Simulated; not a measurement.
# Guessed and relaxed cells of AlAs

A trial structure of AlAs was built thus: random cell by space group and Wyckoff sites (P6/mmm, No. 191). Its size is a rough estimate.

start.cif

```cif
data_structure
_symmetry_space_group_name_H-M 'P6/mmm'
_symmetry_Int_Tables_number 191
_cell_length_a 3.1471
_cell_length_b 3.1471
_cell_length_c 5.1938
_cell_angle_alpha 90.000
_cell_angle_beta 90.000
_cell_angle_gamma 120.000
_cell_volume 44.55
loop_
_atom_site_label
_atom_site_type_symbol
_atom_site_symmetry_multiplicity
_atom_site_Wyckoff_symbol
_atom_site_fract_x
_atom_site_fract_y
_atom_site_fract_z
_atom_site_occupancy
Al1 Al 1 a 0.00000 0.00000 0.00000 1
As1 As 1 b 0.00000 0.00000 0.50000 1
```

The calculation used an electronic-structure code, DFT PBE, scalar-relativistic, plane waves, PAW. Cutoff 420 eV, Gaussian smearing, Γ-centred meshes. Cell and atoms relax first on a coarse mesh and then on a finer one. In between, the cell is made exact in the group found at 0.06 Å. In metals the finer mesh still leaves noise of several meV/atom or more. The steps can't lower the symmetry of their start. No spin polarisation.

end.cif

```cif
data_structure
_symmetry_space_group_name_H-M 'P6/mmm'
_symmetry_Int_Tables_number 191
_cell_length_a 2.8459
_cell_length_b 2.8459
_cell_length_c 5.3287
_cell_angle_alpha 90.000
_cell_angle_beta 90.000
_cell_angle_gamma 120.000
_cell_volume 37.38
loop_
_atom_site_label
_atom_site_type_symbol
_atom_site_symmetry_multiplicity
_atom_site_Wyckoff_symbol
_atom_site_fract_x
_atom_site_fract_y
_atom_site_fract_z
_atom_site_occupancy
Al1 Al 1 a 0.00000 0.00000 0.00000 1
As1 As 1 b 0.00000 0.00000 0.50000 1
```

The symmetry stays P6/mmm (No. 191). The volume per atom shrinks by 16.1 %, from 22.3 to 18.7 Å³. The shortest distance goes from 2.60 Å (Al–As) to 2.66 Å (Al–As). The ratio c/a of the conventional cell changes by a factor of 1.13. The energy falls by about 0.20 eV/atom (the start's value is from the coarse mesh).

| Property | Result |
| --- | --- |
| Volume per atom | 18.69 Å³ |
| Density | 4.53 g/cm³ |
| Energy over the elements | +0.07 eV/atom |
| Gap on the 24×24×12 mesh of the 2-atom cell | 0 eV (a metal) |

The zero of energy is the elements' standard structures at the same level; no fitted shifts are applied. The separate elements lie lower, so it is unstable against them.

The last run used Gaussian smearing of 0.10 eV. The reference form of As is held partly by dispersion forces, which this level lacks. A structure relaxed within its symmetry needn't be a true minimum. Another cell of AlAs relaxed alike, in F-43m (a cell as deposited in COD), lies 0.56 eV/atom lower, so this cell isn't the stable form at this level.

Wall time of the runs with 2 atoms in the input, where recorded: PBE single point, 0.96 s; PBE cell relaxation (3 runs), 5.1 to 80 s each. They ran on one thread of Arm Neoverse V1. Launch command: `dft run input.yaml --threads 1 --pin off --max-ram 2560MiB --backend cpu --events-out ev --progress --plain --runs-dir out`. This isn't a like-for-like benchmark. The hosts were shared, so the times are rough. The program was a development build.
